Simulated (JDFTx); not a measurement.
Runs of JDFTx 1.7.0 (patched build) on Th. The structure is cubic, space group Im-3m (No. 229). Conventional cell: a = 4.110 Å, b = 4.110 Å, c = 4.110 Å, α = 90.00°, β = 90.00°, γ = 90.00°. Around Th (site symmetry m-3m) lie 8 Th at 3.56 Å. This isn't the form of Th at room conditions, which is fcc.

```csv
level,potentials or basis,cell,local potential set to -Z/r beyond,gap on the mesh (eV),pressure (GPa)
BLYP,unnamed-code-NC-SR-PBE with smoothed tails,as given,6 bohr,none,0.2
RPBE,unnamed-code-NC-SR-PBE with smoothed tails,as given,6 bohr,none,-2.0
PBE,unnamed-code-NC-SR-PBE,cell strained at random at fixed volume,-,none,-3.4
revPBE,unnamed-code-NC-SR-PBE with smoothed tails,as given,6 bohr,none,(a)
PBEsol,unnamed-code-NC-SR-PBE with smoothed tails,as given,6 bohr,none,-6.3
```

Alike in all rows: task single point; no spin polarisation; k mesh 9 × 9 × 9; cutoff (eV) 952; smearing fermi-dirac 0.05 eV.

Fill in the values left out.

(a) -2.4.

Caveats: spin-orbit coupling is left out, which moves the levels of the heavy elements; the potentials were made for another functional, which shifts forces and pressure (some runs); the empty levels aren't tightly converged (some runs).

A k mesh can miss the band edges, and the runs leave out spin-orbit coupling on Th.

A gap of «none» marks a metal or a gap under the smearing width.

Wall time of the runs: PBEsol single point, 3.6 min; revPBE single point, 3.8 min; RPBE single point, 4 min; BLYP single point, 4.4 min; PBE single point, 31 min. They ran on one thread of Arm Neoverse N1 or Arm Neoverse V1. Launch command: `jdftx -c 1 -i Th.in -o Th.out`. This isn't a like-for-like benchmark. The hosts were shared with other jobs.
